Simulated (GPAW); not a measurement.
Crystal: NbB2.

```xyz
3
Lattice="3.0860 0.0000 0.0000 -1.5430 2.6726 0.0000 0.0000 0.0000 3.3060" Properties=species:S:1:pos:R:3 pbc="T T T"
Nb    0.0000    0.0000    0.0000
B     1.5430    0.8909    1.6530
B     0.0000    1.7817    1.6530
```

| Property | Result |
| --- | --- |
| Program | GPAW 26.7.0 |
| Task | relaxation of cell and atoms |
| Functional | BLYP |
| Dispersion | D3(BJ) |
| Potentials or basis | PAW data sets generated in the run's folder for this functional |
| Cutoff | 800 eV |
| Basis | pw |
| k mesh | 10 × 10 × 8 |
| Occupations | fermi-dirac, width 0.05 eV |
| Spin | no spin polarisation |

At the start: pressure -5.3 GPa; volume 9.09 Å³/atom.

Task: How do energy, volume and symmetry change on relaxing?

Result: Over 5 steps the energy falls by 4.0 meV/atom and the volume is 8.94 Å³/atom (-1.7 %); space group P6/mmm (No. 191, to 0.05 Å).

The path:
```
step  energy change (eV)  largest force (eV/Å)  pressure (GPa)  volume (Å³)
   1              0.0000                0.0000           -5.29        27.27
   2             -0.0039                0.0000           -4.06        27.15
   3             -0.0100                0.0000            0.60        26.73
   4             -0.0103                0.0000            0.57        26.74
   5             -0.0121                0.0000            0.01        26.81
```

Final structure:
```cif
data_structure
_symmetry_space_group_name_H-M 'P 1'
_symmetry_Int_Tables_number 1
_cell_length_a 3.0500
_cell_length_b 3.0500
_cell_length_c 3.3273
_cell_angle_alpha 90.000
_cell_angle_beta 90.000
_cell_angle_gamma 120.000
_cell_volume 26.81
loop_
_atom_site_label
_atom_site_type_symbol
_atom_site_fract_x
_atom_site_fract_y
_atom_site_fract_z
_atom_site_occupancy
Nb1 Nb 0.00000 0.00000 0.00000 1
B1 B 0.66667 0.33333 0.50000 1
B2 B 0.33333 0.66667 0.50000 1
```

Caveat: the real-space grid changes only in steps as the cell moves; pairwise dispersion overbinds metals, which lowers pressure and volume.

Time and hardware: the BLYP+D3(BJ) cell relaxation behind this (3 atoms in its input) took 2.3 min of wall time on one thread of Arm Neoverse V1. The host was shared with other jobs, which can slow a run.
